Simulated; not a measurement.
Method: DFT PBE, scalar-relativistic, plane waves, PAW.

Plane waves to 420 eV, a k mesh through Γ of 6×6×6 on the computed 3-atom cell and Gaussian smearing (0.02 eV); no spin polarisation.

```
C S Te
1.0
     3.21774   -4.44442   -0.06111
     3.21774    4.44442   -0.06111
    -1.24919    0.00000    4.97628
C S Te
1 1 1
Direct
  0.61385 0.61385 0.22227
  0.30960 0.30960 0.96282
  0.75235 0.75235 0.49819
```

(1) Is this geometry at equilibrium? Which atom feels the largest force?

(2) Give all forces and the stress.

 The cell holds molecules, and where no dispersion correction was added their binding is poorly described. Some atoms are far too close here, so the PAW spheres overlap strongly and the numbers are rough.

Answers

(1) It isn't. Atom 1 (C) feels (-19.26, 0.00, -37.50) eV/Å, 42.155 eV/Å in size.

(2)
| atom | Fx | Fy | Fz |
| --- | --- | --- | --- |
| C1 | -19.260 | 0.000 | -37.498 |
| S2 | 4.261 | 0.000 | 2.256 |
| Te3 | 14.999 | 0.000 | 35.243 |
Stress (GPa, compression positive):
```
 0.76  0.00 17.55
 0.00 -0.41  0.00
17.55  0.00 49.97
```

The PBE single point behind this (3 atoms in its input) took 15 s (wall time) on one thread (processor not recorded). The program was a development build.
